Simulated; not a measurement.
**Compressing Zr2Ga: a fit and a missing row**

Zr2Ga, I4/mcm, a = 6.717 Å, c = 5.447 Å. The structure is a COD entry; whether it is the stable form wasn't checked. The program: PBE, PAW, 420 eV, Γ-centred 8×8×8 mesh on 6 atoms, Gaussian smearing 0.10 eV; no spin polarisation. Shape and atoms are relaxed at each volume; pressure is positive in compression.

```
V (Å³/atom) P (GPa)
     18.021    17.38
     18.635    12.06
     19.250        ?
     19.864     3.44
     20.478    -0.01
     21.093    -3.00
     21.707    -5.58
     22.526    -8.48
```

Take V0 = 20.478 Å³/atom, count pressures from its P0 = -0.01 GPa, fit the third-order Birch–Murnaghan form to the other rows, and predict the missing pressure.

With the Eulerian strain f = ½[(V0/V)^(2/3) − 1] and y = (P − P0)/[3f(1 + 2f)^(5/2)], the form is the line y = B0 + 1.5 B0 (B0′ − 4) f. Rows (f, y): 0.04447, 105.3; 0.03245, 105.9; 0.01025, 106.6; -0.00977, 107.2; -0.01906, 107.4; -0.03078, 107.5. Means f = 0.004593, y = 106.65; Σ(Δf)² = 0.004415, ΣΔfΔy = -0.1307; the slope is their ratio. y = 106.8 − 29.61 f GPa, so B0 = 106.8 GPa and B0′ = 4 + 2 × (-29.61)/(3 × 106.8) = 3.82. At V = 19.250, f = 0.02104, y = 106.18 and P = 7.42 GPa. The run gave 7.44 GPa, so the fit is 0.02 GPa too low, within twice the rms miss on the fitted rows (0.01 GPa).

Wall times with 6 atoms in the input, where recorded: PBE fixed-volume relaxation (7 runs), 67 to 86 s each on one thread (processor not recorded); PBE cell relaxation, 83 s on one thread of Intel Xeon Platinum 8488C (Sapphire Rapids). The times give a sense of scale, and aren't a controlled comparison. Some hosts were shared with other jobs. The program was a development build.
